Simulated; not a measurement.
**Calculated with an electronic-structure code: TaS2, single run**

The input file (plane waves):

```yaml
crystal:
  lattice:
    - [3.3554081, 0.0, 0.0]
    - [-1.67770405, 2.90587049, 0.0]
    - [0.0, 0.0, 12.24815083]
  atoms:
    - { symbol: Ta, position: [0.0, 0.0, 0.25] }
    - { symbol: Ta, position: [0.0, 0.0, 0.75] }
    - { symbol: S, position: [0.33333, 0.66667, 0.1212] }
    - { symbol: S, position: [0.66666, 0.33333, 0.6212] }
    - { symbol: S, position: [0.33333, 0.66667, 0.3788] }
    - { symbol: S, position: [0.66667, 0.33334, 0.8788] }
  symmetry: { tolerance: 0.0003 }
kpoints:
  mp_grid: { grid: [6, 6, 2], shift: [0, 0, 0] }
magnetization:
  spin_polarized: false
scf:
  occupations: { method: fermi_dirac, width: 0.0187 }
hamiltonian:
  pseudopotentials: { kind: paw }
  xc: r2scan
  hubbard: { sites: [{ species: Ta, l: d, u_eff: 2.0 }], double_counting: fll }
basis:
  ecutwfc: "700 eV"
output:
  forces: true
  stress: true
  eigenvalues: true
```

Launch command:

```bash
dft run input.yaml --threads 1 --pin off --max-ram 2560MiB --backend cpu --events-out ev --progress --plain --runs-dir out
```

Origin of the cell: a database entry, scaled a little.

Output (shortened):

```
SCF iter   1: F=—  HF=-23515.485502 eV  Δρ=4.83e-2  dr2=9.43e0  dr2_τ=2.26e-1
SCF iter   2: F=—  HF=-23514.759465 eV  Δρ=2.72e-2  dr2=2.67e0  dr2_τ=3.76e-2  defer=20
SCF iter   3: F=—  HF=-23514.371667 eV  Δρ=9.72e-3  dr2=5.96e-1  dr2_τ=3.19e-2  defer=20
SCF iter   4: F=—  HF=-23514.297793 eV  Δρ=4.64e-3  dr2=6.23e-2  dr2_τ=6.64e-4  defer=20
SCF iter   5: F=—  HF=-23514.298578 eV  Δρ=1.15e-3  dr2=2.78e-3  dr2_τ=8.61e-5  defer=20
SCF iter   6: F=—  HF=-23514.299324 eV  Δρ=3.82e-4  dr2=2.51e-4  dr2_τ=6.39e-6  defer=20
SCF iter   7: F=—  HF=-23514.299423 eV  Δρ=8.18e-5  dr2=1.10e-5  dr2_τ=2.42e-7  defer=20
SCF iter   8: F=—  HF=-23514.299599 eV  Δρ=1.76e-5  dr2=6.54e-7  dr2_τ=2.93e-8  defer=20
SCF iter   9: F=-23514.299599 eV  HF=-23514.299599 eV  Δρ=3.17e-6  dr2=1.52e-8  dr2_τ=4.21e-10
SCF 1 converged in 9 iterations: F = -23514.299599 eV  dr2 = 1.52e-8
SCF converged after 9 iterations
Free energy (F): -23514.299599 eV
Harris-Foulkes:  -23514.299599 eV  (|F-HF|=4.28e-9)
Internal energy: -23514.290909 eV  (E = F + TS)
E sigma→0 (E₀):  -23514.295254 eV
Entropy (-TS):   -0.008690 eV (-1.448 meV/atom)
Fermi energy:    9.309611 eV
--- Per-component energies (eV) ---
  E_band       = -439.414772
  E_kinetic    = 1157.228333
  E_local      = -2869.320863  (includes V_loc(G=0)·N_el)
  E_nonlocal   = 140.900033
  E_hartree    = 1085.798177
  E_xc         = -775.520463
  E_vxc        = -820.832313  (∫ρ·V_xc dr)
  E_hubbard    = 4.672271  (on-site DFT+U / exact-exchange correction)
  E_vhub       = 1.888105  (the Hubbard potential's part of the band-sum identity)
  E_paw        = -19283.082448  (= ΣΔE_a)
  E_vpaw       = -260.452428  (= ΣTr[D̂ρ^β])
  E_aug_tail   = 0.000001  (compensation charges beyond the density's cutoff)
  E_vtau       = 39.576597  (kinetic-family band-sum trace: ∫τ·v_τ [+ j·A + Jᵃ·Aᵃ] dr)
  E_ewald      = -2973.014323
  E_core_change = -1.951628  (= ΣΔE_core)
  E_smearing   = -0.008690  (= −TS)
  Σ components = -23514.299599   (vs F -23514.299599, Δ=0.00e0)
--- Forces (eV/Å), atoms counted from 1 ---
  atom   1  Ta     0.000000    -0.000000     0.000000
  atom   2  Ta    -0.000000     0.000000     0.000000
  atom   3  S      0.000000    -0.000000     0.498739
  atom   4  S     -0.000000     0.000000     0.498739
  atom   5  S      0.000000    -0.000000    -0.498739
  atom   6  S     -0.000000     0.000000    -0.498739
  max |Σ_I F_I| component: 1.11e-16 eV/Å
--- Stress (GPa, compression-positive) ---
       -2.365472       0.000000       0.000000
        0.000000      -2.365472       0.000000
        0.000000       0.000000      -2.904005
  P = ⅓ Tr σ = -2.5450 GPa (-25.450 kbar)
Occupation matrices written to <dir>
```

Caveats: no moments, though an odd count or open d shells may carry them; no spin-orbit coupling, though heavy elements are present; the k mesh is coarse if the cell is a metal.

The run took 17 s on 1 thread of Arm Neoverse V1 (shared host), peak memory 0.91 GiB, from the program's own first density.
